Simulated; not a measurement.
## Where the states of CrB lie

```
CELL_PARAMETERS angstrom
1.45170 -3.89914 0.00000
1.45170 3.89914 0.00000
0.00000 0.00000 2.90195
ATOMIC_POSITIONS crystal
Cr 0.85462 0.14538 0.25000
Cr 0.14538 0.85462 0.75000
B 0.56494 0.43506 0.25000
B 0.43506 0.56494 0.75000
```

The conventional cell has a = 2.903 Å, b = 7.798 Å, c = 2.902 Å, α = 90.00°, β = 90.00°, γ = 90.00°. Cr (atom 1) is surrounded by 7 B at 2.15 to 2.26 Å. B (atom 3) has 2 B at 1.77 Å as nearest neighbours.

The cell is the one relaxed in the Materials Project (mp-260), not relaxed further here; entries there can be hypothetical.

Spin polarisation is left out, and whether a magnetic state lies lower isn't shown here.

Level of theory: DFT, LDA, all-electron LAPW, scalar-relativistic.

Numerical set-up: a Γ-centred 15×15×14 k mesh, Fermi–Dirac smearing of 0.05 eV, basis error target 0.5 meV/atom, no spin polarisation.

States per eV and cell, averaged over 0.6 eV, from -5.8 to 0.0 eV, with energies (bin centres) from the Fermi level; empty bins are left out. The partial columns, the largest 5 alone, are projections on Löwdin-orthogonalised atomic shells (those that the program's projection atoms carry: the occupied ones and, for some elements, an empty d or f shell; other empty shells have no column), summed over atoms of an element. Weights on diffuse s and p shells depend on that basis and aren't pure angular character.

| E (eV) | total | Cr 3d | B 2p | B 2s | Cr 4s | Cr 3p |
| --- | --- | --- | --- | --- | --- | --- |
| -5.6 | 1.67 | 0.60 | 0.82 | 0.13 | 0.08 | 0.02 |
| -5.0 | 1.77 | 0.74 | 0.85 | 0.09 | 0.06 | 0.02 |
| -4.4 | 2.17 | 1.00 | 1.00 | 0.08 | 0.05 | 0.02 |
| -3.8 | 3.58 | 1.98 | 1.39 | 0.09 | 0.07 | 0.03 |
| -3.2 | 2.99 | 1.96 | 0.87 | 0.05 | 0.07 | 0.02 |
| -2.6 | 3.28 | 2.71 | 0.44 | 0.02 | 0.06 | 0.02 |
| -2.0 | 2.26 | 2.05 | 0.16 | 0.01 | 0.02 | 0.00 |
| -1.4 | 1.25 | 1.15 | 0.07 | 0.01 | 0.00 | 0.00 |
| -0.8 | 1.56 | 1.46 | 0.08 | 0.01 | 0.00 | 0.00 |
| -0.2 | 2.52 | 2.34 | 0.15 | 0.01 | 0.01 | 0.00 |

(1) Which of the resolved shells contributes most within 0.3 eV of the Fermi level?

(2) Where is the centre of the filled Cr 3d states between -14 eV and the top of the filled states?

Results:

(1) Cr 3d, with 92 % of all states there; B 2p follows with 6 %.

(2) -3.00 eV from the Fermi level.

Cost: the run behind this (4 atoms in its input) needed 4.1 min on one thread of Arm Neoverse V1, with a peak memory of 1.7 GiB. Command: `dft run input.yaml --threads 1 --pin off --max-ram 4096MiB --backend cpu --events-out ev --progress --plain --runs-dir out`. The host was shared with other jobs. The program was a development build.
